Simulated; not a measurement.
A sound run on TiNi (Pm-3m), no spin polarisation (DFT, PBEsol, PAW with the program's default frozen-core files, scalar-relativistic):

```yaml
crystal:
  lattice:
    - [2.98806613, 2.98806613, 0.0]
    - [2.98806613, 0.0, 2.98806613]
    - [2.98806613, 0.0, -2.98806613]
  atoms:
    - { symbol: Ti, position: [0.5, 0.25, 0.75] }
    - { symbol: Ti, position: [0.5, 0.75, 0.25] }
    - { symbol: Ni, position: [0.0, 0.0, 0.0] }
    - { symbol: Ni, position: [0.0, 0.5, 0.5] }
kpoints:
  mp_grid: { grid: [10, 10, 10] }
scf:
  occupations: { method: fermi_dirac, width: 0.05 }
  lower_state_search: "off"
hamiltonian:
  xc: pbesol
  pseudopotentials: { kind: paw }
output:
  forces: true
  stress: true
  eigenvalues: true
  write_density: true
  write_potential: true
  elf: true
  volumetric_format: npy
```

It converged in 7 iterations. The run has no spin polarisation. Pressure -3.02 GPa.

The input is then changed, output keys apart:

```diff
+  eigensolver: { kind: davidson }
+basis:
+  xc_grid: 4
+  precision: f64
+  ecutrho_ratio: 12
```

Q: What happens?

A: Self-consistency was reached. Free energy -16559.2247 eV against -16559.2247 eV, cell moment 0.00 μB, pressure -3.02 GPa. The change did no harm here: the energy is that of the sound run to 1 meV per atom.
```
Engine: dft
Pseudopotentials: kind: paw
Pseudopotential: Ti, paw, valence charge 12, recommended cutoff 420 eV (normal), Ti.paw
Pseudopotential: Ni, paw, valence charge 18, recommended cutoff 420 eV (normal), Ni.paw
Functional definition: PBEsol
  exchange = pbesol_x
  correlation = pbesol_c
Crystal: 4 atoms, lattice volume = 53.358 Å³
Basis set: ecut = 420 eV, 1037 PW (Γ), exchange–correlation on 200×200×200 points (64 copies of the dense FFT grid, shifted against one another)
Bands: 36, of which v1, the nominal top of the filled ones, is band 30 counted from 1 (29 counted from 0)
Symmetry: 96 space group operations
Space group: Pm-3m (ITA 221), of the structure as read, at distance tolerance 3.8e-5 Å
k-points: 47 of 1000
Non-local potential: Ti, projectors of the file, l = 0: 3, l = 1: 2, l = 2: 3, l = 3: 1
Non-local potential: Ni, projectors of the file, l = 0: 3, l = 1: 2, l = 2: 3, l = 3: 1
PAW form: soft (Blöchl's): semilocal exchange-correlation on the pseudo side does not see the compensation charge
[...]
--- Forces (eV/Å), atoms counted from 1 ---
  atom   1  Ti     0.00000000     0.00000000     0.00000000
  atom   2  Ti     0.00000000     0.00000000     0.00000000
  atom   3  Ni     0.00000000     0.00000000    -0.00000000
  atom   4  Ni     0.00000000     0.00000000     0.00000000
  max |Σ_I F_I| component: 9.35e-29 eV/Å
--- Stress (GPa, compression-positive) ---
       -3.015046      -0.000000       0.000000
       -0.000000      -3.015046       0.000000
       -0.000000       0.000000      -3.015046
  P = ⅓ Tr σ = -3.0150 GPa (-30.150 kbar)
--- Band table (eV; the first three rows and the last of 47) ---
  k-point 0: bands = ["-86.8973", "-86.8949", "-47.4400", "-47.4400", "-47.4400", "-47.4284", "-47.4284", "-47.4284", "-40.5599", "-40.4682", "-16.9956", "-16.9956", "-16.9956", "-16.7692", "-16.7692", "-16.7692", "8.4611", "12.4190", "12.4190", "13.5047", "13.5047", "13.5047", "14.1557", "14.1557", "14.1557", "14.3453", "14.3453", "14.3453", "15.0855", "15.0855", "16.7943", "16.7943", "18.9608",  …
  k-point 1: bands = ["-86.8972", "-86.8949", "-47.4397", "-47.4397", "-47.4397", "-47.4288", "-47.4287", "-47.4287", "-40.5574", "-40.4704", "-16.9905", "-16.9902", "-16.9902", "-16.7769", "-16.7750", "-16.7750", "8.6084", "12.4797", "12.4797", "13.4171", "13.5001", "13.5001", "14.0952", "14.1233", "14.1233", "14.3233", "14.3233", "14.3855", "15.2007", "15.2007", "16.7781", "16.7781", "18.6969",  …
  k-point 2: bands = ["-86.8970", "-86.8951", "-47.4390", "-47.4389", "-47.4389", "-47.4299", "-47.4295", "-47.4295", "-40.5503", "-40.4768", "-16.9762", "-16.9748", "-16.9748", "-16.7982", "-16.7918", "-16.7918", "9.0376", "12.6523", "12.6523", "13.2739", "13.5045", "13.5045", "13.8269", "14.0397", "14.0397", "14.2539", "14.2539", "14.4661", "15.5026", "15.5026", "16.7505", "16.7505", "18.1013",  …
  k-point 46: bands = ["-86.8962", "-86.8959", "-47.4432", "-47.4424", "-47.4365", "-47.4321", "-47.4268", "-47.4264", "-40.5162", "-40.5077", "-17.0566", "-17.0417", "-16.9300", "-16.8439", "-16.7366", "-16.7279", "11.9878", "12.0773", "12.5451", "12.6131", "13.7088", "13.7917", "13.8585", "13.9976", "14.1516", "14.1725", "14.4832", "15.2123", "15.4553", "15.5233", "16.3442", "16.8985", "17.3111" …
```

Timing: of two timed runs behind this (inputs of 4 atoms), the shorter took 1.6 s of wall time and the longer 3.4 s, on 2 threads of Intel Xeon 6975P-C (Granite Rapids). Launch command: `dft run input.yaml --threads 2 --pin off --max-ram 6144MiB --backend cpu --events-out ev --progress --plain --runs-dir out`. The hosts were shared, so the times are rough. The program was a development build.
